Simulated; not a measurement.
**Band structure of GdP**

```
CELL_PARAMETERS angstrom
0.00000 2.86994 2.86994
2.86994 0.00000 2.86994
2.86994 2.86994 0.00000
ATOMIC_POSITIONS crystal
Gd 0.00000 0.00000 0.00000
P 0.50000 0.50000 0.50000
```

Atoms are numbered in the order listed.

Structure from Materials Project entry mp-510401 (possibly hypothetical), not relaxed further.

Semilocal functionals without a Hubbard term describe localised f shells poorly; where the shell is localised, the real material differs.

Other magnetic orders may lie lower; this is the state that the run reached.

No spin–orbit coupling, which matters for the heavy atoms here.

Theory: DFT, r2SCAN, all-electron LAPW, scalar-relativistic.

The runs use a Γ-centred 12×12×12 k mesh, Fermi–Dirac smearing of 0.05 eV, basis error target 0.5 meV/atom, spin-polarised from start moments Gd1 7 μB, ending with a cell moment of 7.00 μB.

Points in fractions of the reciprocal vectors of this cell: Γ (0, 0, 0), X (0.5, 0, 0.5), U (0.625, 0.25, 0.625), K (0.375, 0.375, 0.75), L (0.5, 0.5, 0.5), W (0.5, 0.25, 0.75). The path joins them by straight lines in the order Γ–X–U–K–Γ–L–W–X; legs that retrace an earlier one aren't tabulated. Energies are in eV from the Fermi level.

(1) Metal or insulator at this level of theory?

(2) Tabulate bands 24 to 30 of the spin-up channel, counted from the lowest band of the run, along the path.

## Answers

(1) No gap opens: metallic or semimetallic.

(2) 
| k (1/Å) | point | band 24 | band 25 | band 26 | band 27 | band 28 | band 29 | band 30 |
| --- | --- | --- | --- | --- | --- | --- | --- | --- |
| 0.00 | Γ | -4.82 | 0.53 | 0.53 | 0.53 | 1.38 | 1.38 | 1.38 |
| 0.27 |  | -4.83 | -1.34 | -0.11 | -0.11 | 0.99 | 2.22 | 2.52 |
| 0.55 |  | -4.84 | -2.85 | -0.54 | -0.54 | 0.24 | 2.60 | 4.16 |
| 0.82 |  | -4.84 | -2.96 | -0.60 | -0.60 | -0.35 | 3.04 | 5.05 |
| 1.09 | X | -4.84 | -2.55 | -0.57 | -0.56 | -0.56 | 3.23 | 4.76 |
| 1.19 |  | -4.84 | -2.55 | -1.06 | -0.66 | -0.10 | 3.40 | 4.85 |
| 1.29 |  | -4.84 | -2.53 | -1.61 | -0.91 | 0.36 | 3.86 | 4.92 |
| 1.38 |  | -4.84 | -2.50 | -2.16 | -1.22 | 0.87 | 4.53 | 4.72 |
| 1.48 | U | -4.83 | -2.68 | -2.46 | -1.53 | 1.45 | 4.46 | 4.84 |
| 1.65 |  | -4.82 | -2.91 | -2.37 | -1.79 | 2.05 | 3.89 | 4.73 |
| 1.82 |  | -4.82 | -3.00 | -2.27 | -2.00 | 2.94 | 2.99 | 4.67 |
| 1.98 |  | -4.82 | -2.91 | -2.37 | -1.79 | 2.05 | 3.89 | 4.73 |
| 2.15 | K | -4.83 | -2.68 | -2.46 | -1.53 | 1.45 | 4.46 | 4.84 |
| 2.44 |  | -4.82 | -3.58 | -2.13 | -2.09 | 3.42 | 3.63 | 4.13 |
| 2.73 |  | -4.83 | -2.91 | -1.84 | -1.43 | 2.37 | 3.13 | 3.31 |
| 3.02 |  | -4.82 | -1.15 | -0.76 | -0.37 | 1.64 | 2.14 | 2.16 |
| 3.31 | Γ | -4.82 | 0.53 | 0.53 | 0.53 | 1.38 | 1.38 | 1.38 |
| 3.55 |  | -4.82 | -0.72 | -0.38 | -0.38 | 1.71 | 1.71 | 1.90 |
| 3.79 |  | -4.82 | -2.40 | -1.41 | -1.41 | 2.40 | 2.47 | 2.47 |
| 4.02 |  | -4.82 | -3.77 | -2.08 | -2.08 | 3.21 | 3.53 | 3.53 |
| 4.26 | L | -4.79 | -4.44 | -2.32 | -2.32 | 4.19 | 4.19 | 4.46 |
| 4.45 |  | -4.80 | -4.23 | -2.30 | -2.23 | 3.56 | 4.01 | 4.45 |
| 4.65 |  | -4.81 | -3.70 | -2.28 | -2.05 | 3.13 | 3.34 | 4.61 |
| 4.84 |  | -4.82 | -3.00 | -2.27 | -2.00 | 2.94 | 2.99 | 4.67 |
| 5.04 | W | -4.82 | -2.41 | -2.27 | -2.27 | 2.98 | 2.98 | 4.15 |
| 5.17 |  | -4.82 | -2.42 | -2.19 | -2.02 | 1.99 | 3.89 | 4.08 |
| 5.31 |  | -4.84 | -2.51 | -1.66 | -1.62 | 1.04 | 3.87 | 4.59 |
| 5.45 |  | -4.84 | -2.54 | -1.18 | -0.92 | 0.18 | 3.51 | 4.94 |
| 5.58 | X | -4.84 | -2.55 | -0.57 | -0.56 | -0.56 | 3.23 | 4.76 |

The run behind this (2 atoms in its input) took 79 s (wall time) on one thread (processor not recorded). The program was a development build.
